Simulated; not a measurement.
SnP under changes of volume

One of the cells (21.470 Å³/atom); the others are scaled copies at fixed shape and fractional positions:

```
CELL_PARAMETERS angstrom
0.00000 2.77934 2.77934
2.77934 0.00000 2.77934
2.77934 2.77934 0.00000
ATOMIC_POSITIONS crystal
Sn 0.50000 0.50000 0.50000
P 0.00000 0.00000 0.00000
```

The cell comes from a database or a generator and needn't be the stable form of this composition.

* Program: an electronic-structure code
* Functional: PBE
* Potentials or basis: built-in PAW
* Cutoff: 420 eV (not typed: the program's choice for these potentials)
* k mesh: 8 × 8 × 8
* Occupations: fermi-dirac, width 0.05 eV
* Spin: no spin polarisation

```tsv
volume (Å³/atom)	energy over the lowest point (meV/atom)	pressure (GPa)
20.181	33.42	7.0
20.611	17.56	4.9
21.040	7.11	3.0
21.470	1.48	1.3
21.899	0.00	-0.1
22.328	2.04	-1.4
22.758	?	?
```

Task: What does the run at 22.758 Å³/atom give?

Result: Energy over the lowest point 7.22 meV/atom; pressure -2.5 GPa.

Worked out: A Birch-Murnaghan fit of order 3 (a polynomial in V^(-2/3)) to the other rows has its minimum at 21.86 Å³/atom with B0 = V·E''(V) = 69 GPa and B' = 6.3. It gives 7.24 meV/atom at 22.758 Å³/atom, against the run's 7.22, and -dE/dV = -2.5 GPa, against -2.5.

Energies are extrapolated to zero smearing.

Timing: 7 timed runs behind this (PBE single point; inputs of 2 atoms) took 0.94 to 2.1 s of wall time each (median 1.6 s), on one thread of Intel Xeon at 2.3 GHz. Launch command: `dft run input.yaml --threads 1 --pin off --max-ram 3584MiB --backend cpu --events-out ev --progress --plain --runs-dir out`. The hosts were shared, so the times are rough. The program was a development build.
